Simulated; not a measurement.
ZnPt$_{3}$, DFT, PBEsol, PAW with the program's default frozen-core files, scalar-relativistic, run on 1 thread of Arm Neoverse V1 on a shared host.

The geometry is COD entry 1522607, unchecked; take it as a test cell. The listed cell was then made from it by scaling, straining or moving an atom.

Command: `dft run input.yaml --threads 1 --pin off --max-ram 4096MiB --backend cpu --events-out ev --progress --plain --runs-dir out`

```yaml
crystal:
  lattice:
    - [3.893, 0.0, 0.0]
    - [0.0, 3.893, 0.0]
    - [0.0, 0.0, 3.81514]
  atoms:
    - { symbol: Zn, position: [0.0, 0.0, 0.0] }
    - { symbol: Pt, position: [0.0, 0.5, 0.5] }
    - { symbol: Pt, position: [0.5, 0.0, 0.5] }
    - { symbol: Pt, position: [0.5, 0.5, 0.0] }
kpoints:
  mp_grid: { grid: [9, 9, 9] }
scf:
  occupations: { method: fermi_dirac, width: 0.03 }
hamiltonian:
  xc: pbesol
  pseudopotentials: { kind: paw }
output:
  forces: true
  stress: true
  eigenvalues: true
  efg: { contact_densities: true }
```

(1) How large is the problem that the program sets up?

(2) Estimate the wall time and the peak memory.

(3) And the same cell and mesh by all-electron PAW (datasets made for this crystal), asked for forces, stress, eigenvalues, efg, on the same hardware?

Answers

(1) 75 irreducible k-points, 1141 plane waves at Γ, 40 bands.

(2) 13 s of wall time for 7 SCF iterations, with a peak of 0.47 GiB. Times on shared machines scatter by tens of per cent.

(3) 46 s, peak memory 0.9 GiB.
